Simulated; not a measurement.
TePd:

```
CELL_PARAMETERS angstrom
4.15210 0.00000 0.00000
-2.07605 3.59582 0.00000
0.00000 0.00000 5.67190
ATOMIC_POSITIONS crystal
Te 0.66667 0.33333 0.75000
Te 0.33333 0.66667 0.25000
Pd 0.00000 0.00000 0.50000
Pd 0.00000 0.00000 0.00000
```

Base run:

```yaml
Program: an electronic-structure code
Functional: PBEsol
Potentials_or_basis: all-electron LAPW, scalar-relativistic
Cutoff: 237 eV
Density_cutoff: 949 eV
Basis_error_allowed: 0.002 eV/atom
k_mesh: 7 × 7 × 5
Occupations: fermi-dirac, width 0.05 eV
Spin: no spin polarisation
Hubbard_terms: Pd d U = 8 eV
```

Its results: band gap on the k mesh none (metal or under the smearing width); pressure 0.0 GPa.

Task: The run is repeated on the same cell with these changes: hubbard terms from Pd d U = 8 eV to Pd d U = 6 eV. What comes out?

Result: Band gap on the k mesh none (metal or under the smearing width); pressure -0.4 GPa.

Caveats: U is the effective U less J, on atomic orbitals that reach past the spheres; U without spin polarisation on a metal has little footing; the U is typed as a test and isn't derived for this compound.

Not every run made on this cell is shown here.

Run times: of two timed runs behind this (inputs of 4 atoms), the shorter took 7.1 s of wall time and the longer 7.2 s, on 2 threads of AMD EPYC 9R45 (Zen 5). Launch command: `dft run input.yaml --threads 2 --pin off --max-ram 8192MiB --backend cpu --events-out ev --progress --plain --runs-dir out`. The hosts were shared with other jobs. The program was a development build.
